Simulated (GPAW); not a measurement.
Crystal: HfC.

```
Hf C
1.0
     0.00000    2.32500    2.32500
     2.32500    0.00000    2.32500
     2.32500    2.32500    0.00000
Hf C
1 1
Direct
  0.50000 0.50000 0.50000
  0.00000 0.00000 0.00000
```

| Property | Result |
| --- | --- |
| Program | GPAW 26.7.0 |
| Task | relaxation of cell and atoms |
| Functional | PBEsol |
| Dispersion | D4 |
| Potentials or basis | PAW data sets generated in the run's folder for this functional |
| Cutoff | 800 eV |
| Basis | pw |
| k mesh | 10 × 10 × 10 |
| Occupations | fermi-dirac, width 0.05 eV |
| Spin | no spin polarisation |

At the start: pressure -7.3 GPa; volume 12.57 Å³/atom.

Question: How do energy, volume and symmetry change on relaxing?

Answer: Over 3 steps the energy falls by 8.1 meV/atom and the volume is 12.19 Å³/atom (-3.0 %); space group Fm-3m (No. 225, to 0.05 Å).

Step by step:
```tsv
step	energy change (eV)	largest force (eV/Å)	pressure (GPa)	volume (Å³)
1	0.0000	0.0000	-7.25	25.14
2	-0.0107	0.0000	-4.40	24.83
3	-0.0163	0.0000	0.14	24.38
```

Final structure:
```xyz
2
Lattice="0.0000 2.3015 2.3015 2.3015 0.0000 2.3015 2.3015 2.3015 0.0000" Properties=species:S:1:pos:R:3 pbc="T T T"
Hf    2.3015    2.3015    2.3015
C     0.0000    0.0000    0.0000
```

Caveat: the real-space grid changes only in steps as the cell moves; pairwise dispersion overbinds metals, which lowers pressure and volume.

The PBEsol+D4 cell relaxation behind this (2 atoms in its input) took 3 min (wall time) on one thread of Intel Xeon Platinum 8375C (Ice Lake). The host was shared with other jobs.
